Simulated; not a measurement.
Theory: DFT PBE, scalar-relativistic, plane waves, PAW. Settings: cutoff 420 eV, Γ-centred meshes spaced at most about 0.3 Å⁻¹ (2π included), Gaussian smearing. No spin polarisation.

All energies are static (0 K, no zero-point motion).

Two forms of CdS were relaxed alike.

A.

```
CELL_PARAMETERS angstrom
7.20800 0.00000 0.00000
0.00000 7.20800 0.00000
0.00000 0.00000 4.21201
ATOMIC_POSITIONS crystal
Cd 0.67868 0.67868 0.00000
Cd 0.17868 0.82132 0.50000
Cd 0.82132 0.17868 0.50000
Cd 0.32132 0.32132 0.00000
S 0.81750 0.81750 0.50000
S 0.18250 0.18250 0.50000
S 0.68250 0.31750 0.00000
S 0.31750 0.68250 0.00000
```

B.

```
CELL_PARAMETERS angstrom
4.19715 0.00000 0.00000
-2.09857 3.63483 0.00000
0.00000 0.00000 6.82781
ATOMIC_POSITIONS crystal
Cd 0.33333 0.66667 0.00416
Cd 0.66667 0.33333 0.50416
S 0.33333 0.66667 0.38084
S 0.66667 0.33333 0.88084
```

Problem. Which would you expect to be lower, and how large is the difference?

Solution. B is lower, by 29 meV/atom. A has space group P4_2/mnm (No. 136), 27.4 Å³/atom and a gap of 1.20 eV on its mesh; B has the wurtzite type, space group P6_3mc (No. 186), 26.0 Å³/atom and a gap of 1.11 eV. The denser one is the lower, and pressure would at first widen the difference. In A, around Cd lie 4 S at 2.54–2.60 Å; around S lie 4 Cd at 2.54–2.60 Å. In B, Cd is surrounded by 4 S at 2.57 Å; S is surrounded by 4 Cd at 2.57 Å. Origin: A, invented; B, reached from a cell as deposited in COD, among other starts. Shaken at random and relaxed again, A came back. Shaken at random and relaxed again, B came back. Checks on B: no imaginary mode on a 2×2×1 q mesh.

Kohn–Sham gaps at this level usually fall short of measured ones.
